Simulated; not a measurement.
# VRu: the effect of functional

Crystal: VRu.

```xyz
2
Lattice="2.9900 0.0000 0.0000 0.0000 2.9900 0.0000 0.0000 0.0000 2.9900" Properties=species:S:1:pos:R:3 pbc="T T T"
Ru    0.0000    0.0000    0.0000
V     1.4950    1.4950    1.4950
```

Alike in all runs:

| Property | Result |
| --- | --- |
| Program | unnamed code |
| Task | band structure |
| Potentials or basis | built-in PAW |
| k mesh | 7 × 7 × 7 |
| Occupations | fermi-dirac, width 0.05 eV |
| Spin | collinear spin, ferromagnetic start |
| Starting moments | [1.0, 2.0] μB |

```tsv
functional	cutoff	pressure (GPa)
LDA	420 eV (not typed: the program's choice for these potentials)	?
PBE	420 eV (not typed: the program's choice for these potentials)	3.7
PBEsol	420 eV (not typed: the program's choice for these potentials)	-5.2
RPBE	420 eV (not typed: the program's choice for these potentials)	8.2
revPBE	420 eV (not typed: the program's choice for these potentials)	7.0
BLYP	420 eV (not typed: the program's choice for these potentials)	13.4
r2SCAN	500 eV (not typed: the program's choice for these potentials)	1.3
```

Problem. What does the run with functional LDA give?

Solution. Pressure -11.3 GPa.

Caveats: the starting moments weren't kept; the PAW data sets come from PBE, with cores solved anew for the run's functional, which leaves a small shift of forces and pressure (some runs); the magnetic or orbital state may not be the lowest (some runs).

Wall times with 2 atoms in the input: LDA band structure, 2.6 s; PBEsol band structure, 3.5 s; PBE band structure, 3.6 s; BLYP band structure, 3.6 s; revPBE band structure, 4.3 s; RPBE band structure, 4.5 s; r2SCAN band structure, 7.7 s. They ran on 2 threads of Arm Neoverse V2. The times give a sense of scale, and aren't a controlled comparison. The hosts were shared with other jobs. The program was a development build.
